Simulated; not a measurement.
SiO$_{2}$: the gap under pressure

SiO$_{2}$, Ama2, a = 8.253 Å, b = 8.763 Å, c = 4.958 Å. This isn't the usual stable structure of the compound. The program: LDA, PAW, 420 eV, Γ-centred 4×6×6 mesh on 12 atoms, Gaussian smearing 0.02 eV; no spin polarisation. Cell and atoms are relaxed at each pressure, and no other structure is tried, so the rows at high pressure may lie past a change of phase. The gap is sought over the whole zone. The pressures are the targets, met within 0.05 GPa.

| P (GPa) | gap y (eV) |
| --- | --- |
| -2.0 | 5.351 |
| 0.0 | ? |
| 2.0 | 5.856 |
| 5.0 | 6.068 |
| 10.0 | 6.204 |
| 20.0 | 6.121 |

Q: Fit y = E0 + αP + βP² to the other rows and predict the missing gap.

A: Least squares on the rows shown. y = 5.6126 + 0.10486 P − 0.0040026 P². So α = 104.9 meV/GPa, but an edge moves to another point of the zone between 0 and 2 GPa, so this isn't the slope at zero pressure. With a term in P³ added, the coefficient of P becomes 0.1251, 19 % more, which shows how far this figure hangs on the form. At P = 0.0 the fit asked for gives 5.613 eV. The run gave 5.627 eV, so the fit is 0.014 eV too low, within the rms miss on the fitted rows (0.040 eV): the form describes this series only roughly. Note that among the fitted rows a band edge sits at another point of the zone at -2, 2, 5, 10, 20 GPa than at zero pressure, so one curve spans more than one gap.

Semilocal functionals give gaps under the measured ones; changes of the gap mostly carry over better.

Cost: 6 runs of about 51 core-minutes in all, on Intel Xeon Processor @ 2.50GHz (Skylake/Cascade Lake) (shared hosts).